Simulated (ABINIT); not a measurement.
# CsI (Pm-3m) in ABINIT: a series of runs

One crystal, CsI, is run at these levels: LDA, revPBE+D3, AM05, PW91, revPBE; tasks: equation of state, band structure.

Everything below comes from runs of ABINIT 10.8.3 (patched build). Logs are shortened: lines on timing, memory, paths and dates and some standing lists are left out, and cuts for length are marked. The log counts tension as positive stress, the text compression.

**1. The structure**

It takes space group Pm-3m (No. 221, cubic). The conventional cell has a = 4.567 Å, b = 4.567 Å, c = 4.567 Å, α = 90.00°, β = 90.00°, γ = 90.00°. Cs (site symmetry m-3m) has 8 I at 3.95 Å as nearest neighbours. I (site symmetry m-3m) is surrounded by 8 Cs at 3.95 Å.

**2. Equation of state, LDA**

run.abi

```
# Datasets: one volume each
ndtset 7
getwfk -1
scalecart1 3*0.9795861087
scalecart2 3*0.9864848297
scalecart3 3*0.9932883884
scalecart4 3*1.0000000000
scalecart5 3*1.0066227096
scalecart6 3*1.0131594038
scalecart7 3*1.0196128224

# Pseudopotentials
pp_dirpath "./"
pseudos "Cs.LDA_PW-JTH.xml, I.LDA_PW-JTH.xml"

# Structure
acell 4.5667 4.5667 4.5667 Angstrom
rprim
     1.0000000000     0.0000000000     0.0000000000
     0.0000000000     1.0000000000     0.0000000000
     0.0000000000     0.0000000000     1.0000000000
ntypat 2
znucl 55 53
natom 2
typat 1 2
xred
     0.0000000000     0.0000000000     0.0000000000
     0.5000000000     0.5000000000     0.5000000000

# Plane-wave basis
ecut 15.0
pawecutdg 30.0

# k points
kptopt 1
ngkpt 6 6 6
nshiftk 1
shiftk 0.0 0.0 0.0

# Exchange and correlation
ixc 7

# Bands and occupations
nband 12
occopt 3
tsmear 0.05 eV

# SCF cycle
nstep 100
tolvrs 1.0e-9

# Output
iomode 3
prtwf 1
prtden 0
prteig 0
prtebands 0
```

Potentials or basis: JTH PAW LDA v2.0.

Started as:

```bash
> abinit run.abi > log 2>&1
```

run.abo:

```text
.Version 10.8.3 of ABINIT
 DATASET    1 : space group Pm -3 m (#221); Bravais cP (primitive cubic)
================================================================================
 Values of the parameters that define the memory need for DATASET  1.
     intxc =       0    ionmov =       0      iscf =      17    lmnmax =      18
     lnmax =       6     mgfft =      30  mpssoang =       3    mqgrid =    3001
     natom =       2  nloc_mem =       2    nspden =       1   nspinor =       1
    nsppol =       1      nsym =      48    n1xccc =       1    ntypat =       2
    occopt =       3   xclevel =       1
       mpw =        1691          nfft =       27000          nkpt =          20
 PAW method is used; the additional fine FFT grid is defined by:
   mgfftf=        45    nfftf =     91125
================================================================================
================================================================================
[... 71 lines left out ...]
 DATASET    7 : space group Pm -3 m (#221); Bravais cP (primitive cubic)
================================================================================
 Values of the parameters that define the memory need for DATASET  7.
     intxc =       0    ionmov =       0      iscf =      17    lmnmax =      18
     lnmax =       6     mgfft =      32  mpssoang =       3    mqgrid =    3001
     natom =       2  nloc_mem =       2    nspden =       1   nspinor =       1
    nsppol =       1      nsym =      48    n1xccc =       1    ntypat =       2
    occopt =       3   xclevel =       1
       mpw =        1916          nfft =       32768          nkpt =          20
 PAW method is used; the additional fine FFT grid is defined by:
   mgfftf=        45    nfftf =     91125
================================================================================
================================================================================

--------------------------------------------------------------------------------
------------- Echo of variables that govern the present computation ------------
--------------------------------------------------------------------------------
 -outvars: echo values of preprocessed input variables --------
            acell      8.6298122992E+00  8.6298122992E+00  8.6298122992E+00 Bohr
              amu      1.32905430E+02  1.26904470E+02
             ecut      1.50000000E+01 Hartree
           getwfk          -1
              ixc           7
           jdtset        1    2    3    4    5    6    7
         kptrlatt        6    0    0      0    6    0      0    0    6
          kptrlen1     5.07218655E+01
          kptrlen2     5.10790735E+01
          kptrlen3     5.14313541E+01
          kptrlen4     5.17788738E+01
          kptrlen5     5.21217902E+01
          kptrlen6     5.24602529E+01
          kptrlen7     5.27944037E+01
            natom           2
            nband          12
           ndtset           7
            ngfft1         30      30      30
            ngfft2         30      30      30
            ngfft3         30      30      30
            ngfft4         32      32      32
[... 118 lines left out ...]

--- Pseudopotential description ------------------------------------------------
- pspini: atom type   1  psp file is ./Cs.LDA_PW-JTH.xml
 Pseudopotential format is: paw10
 basis_size (lnmax)=  6 (lmn_size= 18), orbitals=   0   0   1   1   2   2
 Spheres core radius: rc_sph= 2.20660278
 Shapefunction is SIN type: shapef(r)=[sin(pi*r/rshp)/(pi*r/rshp)]**2
 Radius for shape functions =  2.00394208
 Compensation charge density is not taken into account in XC energy/potential

- pspini: atom type   2  psp file is ./I.LDA_PW-JTH.xml
 Pseudopotential format is: paw10
 basis_size (lnmax)=  4 (lmn_size=  8), orbitals=   0   0   1   1
 Spheres core radius: rc_sph= 2.30022271
 Shapefunction is SIN type: shapef(r)=[sin(pi*r/rshp)/(pi*r/rshp)]**2
 Radius for shape functions =  2.10879093
 Compensation charge density is not taken into account in XC energy/potential

   2.16815879E+03                                ecore*ucvol(ha*bohr**3)
--------------------------------------------------------------------------------

================================================================================

--- !BeginCycle
iteration_state: {dtset: 1, }
solver: {iscf: 17, nstep: 100, nline: 4, wfoptalg: 10, }
tolerances: {tolvrs: 1.00E-09, }
...
[... 1229 lines left out ...]
-Cartesian components of stress tensor (GPa)         [Pressure= -2.3331E+00 GPa]
- sigma(1 1)=  2.33313729E+00  sigma(3 2)=  0.00000000E+00
- sigma(2 2)=  2.33313729E+00  sigma(3 1)=  0.00000000E+00
- sigma(3 3)=  2.33313729E+00  sigma(2 1)=  0.00000000E+00

== END DATASET(S) ==============================================================
================================================================================

 -outvars: echo values of variables after computation  --------
            acell      8.6298122992E+00  8.6298122992E+00  8.6298122992E+00 Bohr
           etotal1    -3.2477482853E+01
           etotal2    -3.2477126898E+01
           etotal3    -3.2476692174E+01
           etotal4    -3.2476126720E+01
           etotal5    -3.2475490438E+01
           etotal6    -3.2474802517E+01
           etotal7    -3.2474030428E+01
            fcart1    -0.0000000000E+00 -0.0000000000E+00 -0.0000000000E+00
                      -0.0000000000E+00 -0.0000000000E+00 -0.0000000000E+00
            fcart2    -0.0000000000E+00 -0.0000000000E+00 -0.0000000000E+00
                      -0.0000000000E+00 -0.0000000000E+00 -0.0000000000E+00
            fcart3    -0.0000000000E+00 -0.0000000000E+00 -0.0000000000E+00
                      -0.0000000000E+00 -0.0000000000E+00 -0.0000000000E+00
            fcart4    -0.0000000000E+00 -0.0000000000E+00 -0.0000000000E+00
                      -0.0000000000E+00 -0.0000000000E+00 -0.0000000000E+00
            fcart5    -0.0000000000E+00 -0.0000000000E+00 -0.0000000000E+00
                      -0.0000000000E+00 -0.0000000000E+00 -0.0000000000E+00
[... 38 lines left out ...]
                       0.0000000000E+00  0.0000000000E+00  0.0000000000E+00
           xangst1     0.0000000000E+00  0.0000000000E+00  0.0000000000E+00
                       2.2367379413E+00  2.2367379413E+00  2.2367379413E+00
           xangst2     0.0000000000E+00  0.0000000000E+00  0.0000000000E+00
                       2.2524901359E+00  2.2524901359E+00  2.2524901359E+00
           xangst3     0.0000000000E+00  0.0000000000E+00  0.0000000000E+00
                       2.2680250417E+00  2.2680250417E+00  2.2680250417E+00
           xangst4     0.0000000000E+00  0.0000000000E+00  0.0000000000E+00
                       2.2833500000E+00  2.2833500000E+00  2.2833500000E+00
           xangst5     0.0000000000E+00  0.0000000000E+00  0.0000000000E+00
                       2.2984719640E+00  2.2984719640E+00  2.2984719640E+00
           xangst6     0.0000000000E+00  0.0000000000E+00  0.0000000000E+00
                       2.3133975247E+00  2.3133975247E+00  2.3133975247E+00
           xangst7     0.0000000000E+00  0.0000000000E+00  0.0000000000E+00
                       2.3281329380E+00  2.3281329380E+00  2.3281329380E+00
             xred      0.0000000000E+00  0.0000000000E+00  0.0000000000E+00
                       5.0000000000E-01  5.0000000000E-01  5.0000000000E-01
 Calculation completed.
```

Wall time 53 s (1 thread of Arm Neoverse V1, shared host); peak memory 0.13 GiB.

What came out:

```
Equilibrium volume : 42.90 Å³/atom (rough: see the caveat)
Bulk modulus       : 17.2 GPa (rough)
```

Energy against volume, from the lowest point:
```
volume (Å³/atom)  energy (meV/atom)
          44.762               0.00
          45.714               4.84
          46.666              10.76
          47.619              18.45
          48.571              27.11
          49.523              36.47
          50.476              46.97
```

Caveat: the cutoff is too short for stress, so the log's stress isn't used; pressures at fixed basis lie under the slope of the energies; the minimum lies near or beyond the end of the volumes run. Spin-orbit coupling is left out, which matters for the levels of Cs, I.

**3. Equation of state, revPBE+D3**

run.abi: that of step 2 with these lines changed.

```diff
@@ -13,10 +13,10 @@
 pp_dirpath "./"
-pseudos "Cs.LDA_PW-JTH.xml, I.LDA_PW-JTH.xml"
+pseudos "Cs.GGA_PBE-JTH.xml, I.GGA_PBE-JTH.xml"
 
 # Structure
-acell 4.5667 4.5667 4.5667 Angstrom
+acell 3*1.0
 rprim
-     1.0000000000     0.0000000000     0.0000000000
-     0.0000000000     1.0000000000     0.0000000000
-     0.0000000000     0.0000000000     1.0000000000
+     8.6298122933     0.0000000000     0.0000000000
+     0.0000000000     8.6298122933     0.0000000000
+     0.0000000000     0.0000000000     8.6298122933
 ntypat 2
@@ -30,4 +30,4 @@
 # Plane-wave basis
-ecut 15.0
-pawecutdg 30.0
+ecut 20.0
+pawecutdg 40.0
 
@@ -40,3 +40,4 @@
 # Exchange and correlation
-ixc 7
+ixc 14
+vdw_xc 6
 
@@ -57 +58,3 @@
 prtebands 0
+enunit 2
+prtvol 2
```

Potentials or basis: JTH PAW PBE v2.0.

Started as:

```bash
> abinit run.abi > log 2>&1
```

Wall time 1.8 min (1 thread of Arm Neoverse V1, shared host); peak memory 0.18 GiB.

It converged, with:

| Quantity | Value |
| --- | --- |
| Equilibrium volume | outside the volumes run |

Energy against volume, from the lowest point:
```tsv
volume (Å³/atom)	energy (meV/atom)
44.762	67.96
45.714	52.12
46.666	38.20
47.619	26.24
48.571	16.25
49.523	7.60
50.476	0.00
```

Caveat: the PAW data sets were made with another functional, which shifts forces and pressure a little. The run has no spin-orbit coupling, so splittings on Cs, I are missing.

**4. Band structure, AM05**

run.abi

```
ndtset 2

pp_dirpath "./"
pseudos "Cs.GGA_PBE-JTH.xml, I.GGA_PBE-JTH.xml"

acell 3*1.0 Angstrom
rprim
     4.5667000000     0.0000000000     0.0000000000
     0.0000000000     4.5667000000     0.0000000000
     0.0000000000     0.0000000000     4.5667000000
ntypat 2
znucl 55 53
natom 2
typat 1 2
xred
     0.0000000000     0.0000000000     0.0000000000
     0.5000000000     0.5000000000     0.5000000000

ecut 20.0
pawecutdg 40.0

ixc -120135

occopt 3
tsmear 0.05 eV

nstep 100

iomode 3
prtwf 0
prteig 0
prtebands 0
prtden1 1

kptopt1 1
ngkpt1 6 6 6
nshiftk1 1
shiftk1 0.0 0.0 0.0
nband1 12
tolvrs1 1.0e-9

iscf2 -2
getden2 1
nband2 16
nbdbuf2 2
tolwfr2 1.0e-12
kptopt2 -5
ndivsm2 6
prteig2 1
prtvol2 -3
kptbounds2
     0.0000000000     0.0000000000     0.0000000000
     0.0000000000     0.5000000000     0.0000000000
     0.5000000000     0.5000000000     0.0000000000
     0.0000000000     0.0000000000     0.0000000000
     0.5000000000     0.5000000000     0.5000000000
     0.0000000000     0.5000000000     0.0000000000
```

Started as:

```bash
> abinit run.abi > log 2>&1
```

Wall time 39 s (1 thread of Arm Neoverse V1, shared host); peak memory 0.13 GiB.

The run converged. Its results:

- Free energy: -876.6204 eV
- Pressure: 0.2 GPa
- Band gap on the k mesh: 3.87 eV, indirect (least direct gap 3.96 eV)
- Band gap along the path: 3.87 eV, indirect (least direct gap 3.96 eV)
- Valence electrons inside the program's atomic spheres: Cs 5.36; I 4.00

Levels at the corners of the path, in eV from the valence-band top:
```csv
point,band 5,band 6,band 7,band 8,band 9,band 10,band 11,band 12
Γ,-7.10,-0.09,-0.09,-0.09,3.87,4.20,4.20,7.78
X,-7.04,-1.56,-0.24,-0.24,5.26,6.49,6.74,6.84
M,-6.99,-0.86,-0.86,0.00,4.26,4.92,6.11,6.11
Γ,-7.10,-0.09,-0.09,-0.09,3.87,4.20,4.20,7.78
R,-7.35,-1.30,-1.30,-1.30,7.21,7.21,7.21,7.86
X,-7.04,-1.56,-0.24,-0.24,5.26,6.49,6.74,6.84
```

Caveat: the PAW data sets were made with another functional, which shifts forces and pressure a little; spin-orbit coupling is left out, which moves the levels of the heavy elements.

**5. Band structure, PW91**

run.abi: that of step 4 with these lines changed.

```diff
@@ -1,3 +1,5 @@
+# Datasets: ground state, then fixed potential
 ndtset 2
 
+# Pseudopotentials
 pp_dirpath "./"
@@ -5,7 +7,8 @@
 
-acell 3*1.0 Angstrom
+# Structure
+acell 4.5667 4.5667 4.5667 Angstrom
 rprim
-     4.5667000000     0.0000000000     0.0000000000
-     0.0000000000     4.5667000000     0.0000000000
-     0.0000000000     0.0000000000     4.5667000000
+     1.0000000000     0.0000000000     0.0000000000
+     0.0000000000     1.0000000000     0.0000000000
+     0.0000000000     0.0000000000     1.0000000000
 ntypat 2
@@ -18,7 +21,10 @@
 
-ecut 20.0
+# Plane-wave basis
+ecut 544.227725 eV
 pawecutdg 40.0
 
-ixc -120135
+# Exchange and correlation
+ixc -109134
 
+# Bands and occupations
 occopt 3
@@ -26,4 +32,6 @@
 
+# SCF cycle
 nstep 100
 
+# Output
 iomode 3
@@ -33,3 +41,7 @@
 prtden1 1
+prtvha1 1
+prtvclmb1 1
+prtpot1 1
 
+# Dataset 1
 kptopt1 1
@@ -41,2 +53,3 @@
 
+# Dataset 2: bands along G-X-M-G-R-X
 iscf2 -2
@@ -47,5 +60,4 @@
 kptopt2 -5
-ndivsm2 6
+ndivsm2 8
 prteig2 1
-prtvol2 -3
 kptbounds2
```

Started as:

```bash
> abinit run.abi > log 2>&1
```

It took 47 s on 1 thread of Arm Neoverse V1, shared host; peak memory 0.14 GiB.

Results (log left out):

* Free energy: -878.7436 eV
* Pressure: 0.5 GPa
* Band gap on the k mesh: 3.87 eV, indirect (least direct gap 3.96 eV)
* Band gap along the path: 3.87 eV, indirect (least direct gap 3.96 eV)
* Valence electrons inside the program's atomic spheres: Cs 5.36; I 4.00

Levels at the corners of the path, in eV from the valence-band top:
```csv
point,band 6,band 7,band 8,band 9,band 10,band 11
Γ,-0.09,-0.09,-0.09,3.87,4.19,4.19
X,-1.56,-0.24,-0.24,5.24,6.49,6.74
M,-0.86,-0.86,0.00,4.25,4.92,6.10
Γ,-0.09,-0.09,-0.09,3.87,4.19,4.19
R,-1.31,-1.31,-1.31,7.20,7.20,7.20
X,-1.56,-0.24,-0.24,5.24,6.49,6.74
```

Caveat: the PAW data sets were made with another functional, which shifts forces and pressure a little; spin-orbit coupling is left out, which moves the levels of the heavy elements. PW91 gaps usually lie below the measured ones, often by a third to a half.

**6. Band structure, revPBE**

run.abi: that of step 5 with these lines changed.

```diff
@@ -8,3 +8,3 @@
 # Structure
-acell 4.5667 4.5667 4.5667 Angstrom
+acell 8.6298122933 8.6298122933 8.6298122933
 rprim
@@ -22,3 +22,3 @@
 # Plane-wave basis
-ecut 544.227725 eV
+ecut 20.0
 pawecutdg 40.0
@@ -26,3 +26,3 @@
 # Exchange and correlation
-ixc -109134
+ixc 14
 
@@ -41,5 +41,2 @@
 prtden1 1
-prtvha1 1
-prtvclmb1 1
-prtpot1 1
 
@@ -60,4 +57,5 @@
 kptopt2 -5
-ndivsm2 8
+ndivsm2 6
 prteig2 1
+prtvol2 -3
 kptbounds2
```

Potentials or basis: JTH PAW PBE v2.0.

Started as:

```bash
> abinit run.abi > log 2>&1
```

It took 36 s on 1 thread of Arm Neoverse V1, shared host; peak memory 0.13 GiB.

Results (log left out):

* Free energy: -874.7659 eV
* Pressure: 1.7 GPa
* Band gap on the k mesh: 4.10 eV, indirect (least direct gap 4.19 eV)
* Band gap along the path: 4.10 eV, indirect (least direct gap 4.19 eV)
* Valence electrons inside the program's atomic spheres: Cs 5.37; I 4.00

Levels at the corners of the path, in eV from the valence-band top:
| point | band 5 | band 6 | band 7 | band 8 | band 9 | band 10 | band 11 | band 12 |
| --- | --- | --- | --- | --- | --- | --- | --- | --- |
| Γ | -7.13 | -0.09 | -0.09 | -0.09 | 4.10 | 4.34 | 4.34 | 7.82 |
| X | -7.07 | -1.51 | -0.24 | -0.24 | 5.39 | 6.67 | 6.89 | 6.95 |
| M | -7.03 | -0.85 | -0.85 | 0.00 | 4.42 | 5.05 | 6.19 | 6.19 |
| Γ | -7.13 | -0.09 | -0.09 | -0.09 | 4.10 | 4.34 | 4.34 | 7.82 |
| R | -7.37 | -1.28 | -1.28 | -1.28 | 7.35 | 7.35 | 7.35 | 7.94 |
| X | -7.07 | -1.51 | -0.24 | -0.24 | 5.39 | 6.67 | 6.89 | 6.95 |

Caveat: the PAW data sets were made with another functional, which shifts forces and pressure a little; spin-orbit coupling is left out, which moves the levels of the heavy elements.

**7. Summary**

```tsv
task	level	potentials or basis	cutoff (eV)	fine-grid cutoff	gap on the mesh (eV)	pressure (GPa)
equation of state	LDA	JTH PAW LDA v2.0	408	816.342 eV	-	-
equation of state	revPBE+D3	JTH PAW PBE v2.0	544	1088.46 eV	-	-
band structure	AM05	JTH PAW PBE v2.0	544	1088.46 eV	3.87	0.2
band structure	PW91	JTH PAW PBE v2.0	544	1088.46 eV	3.87	0.5
band structure	revPBE	JTH PAW PBE v2.0	544	1088.46 eV	4.10	1.7
```

Alike in all rows: no spin polarisation; cell as given; k mesh 6 × 6 × 6; smearing fermi-dirac 0.05 eV.

Caveats: the PAW data sets were made with another functional, which shifts forces and pressure a little (some runs); spin-orbit coupling is left out, which moves the levels of the heavy elements (some runs); pressures at fixed basis lie under the slope of the energies (some runs); the minimum lies near or beyond the end of the volumes run (some runs).

Absolute energies hang on the potentials; compare differences alone.
